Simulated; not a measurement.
What does this script print? It uses the Python package of the program (0.2.0).

`run_plus_u.py`
```python
import dft as az
import numpy as np

FUNCTIONAL = "pbesol"
SMEARING = "fermi_dirac"
SMEARING_WIDTH = 0.05


def count_gap(report):
    # lowest empty less highest filled band, counting bands; zero where they overlap
    return max(report.get("gap_by_band_count_ev") or 0.0, 0.0)


def main() -> None:
    crystal = (
        az.Lattice.cubic(4.00014)
        .space_group(221)
        .atom("Ru", (0.0, 0.0, 0.0))
        .atom("Pb", (0.5, 0.5, 0.5))
        .atom("O", (0.0, 0.0, 0.5))
    )

    calc = crystal.calculation()
    calc = calc.functional(FUNCTIONAL)
    calc = calc.kpoints(7)
    calc = calc.occupations(SMEARING, width=SMEARING_WIDTH)
    calc = calc.band_table()
    rows = []
    for u in [1.0, 3.0, 5.0, 7.0]:
        report = calc.hubbard("Ru", "d", u_eff=u).run(threads=1).report
        shell = report["hubbard"]["n_scf"]
        rows.append((u, count_gap(report), sum(shell) / len(shell), report["n_iterations"]))
    print("      U_eff eV  gap by band count eV  Ru d occupation (projector)      iterations")
    for row in rows:
        print(f"{str(row[0]):>14s}  {row[1]:20.3f}  {row[2]:27.4f}  {row[3]:14d}")


if __name__ == "__main__":
    main()
```

```console
$ python run_plus_u.py
DeckWarning: basis.ecutwfc = 420 eV, auto-derived from the records' recommended cutoffs: set by Ru (normal level)
      U_eff eV  gap by band count eV  Ru d occupation (projector)      iterations
           1.0                 0.000                       6.3864               9
           3.0                 0.000                       6.4187               9
           5.0                 0.000                       6.4518               9
           7.0                 0.000                       6.4845               9
```
(Warnings from the package without file and line.)

Notes:
- Spin is left out of this run.
- The mesh is modest for a metal, so energies can be off by several to tens of meV an atom and pressures by half a GPa or more; differences at equal mesh fare better.
- A gap by band count of zero or less means overlapping bands, a metal.
- A Hubbard U without spin forces both spins into the same orbitals, which can open a gap or pick a state that a spin-polarised run wouldn't.
- The structure comes from a database of computed cells and needn't be a stable or known phase.
- Levels are Kohn-Sham eigenvalues on this mesh, without spin-orbit coupling.
- Shell occupations and the effect of U depend on the projectors; a run with no .spin step is spin-unpolarised, and each U may end in a state that isn't the lowest.
- It ran for 21 s on 1 thread of Arm Neoverse N1 (shared host), peak memory 0.43 GiB.

(Lines on the test bed's own set-up are left out of the output.)
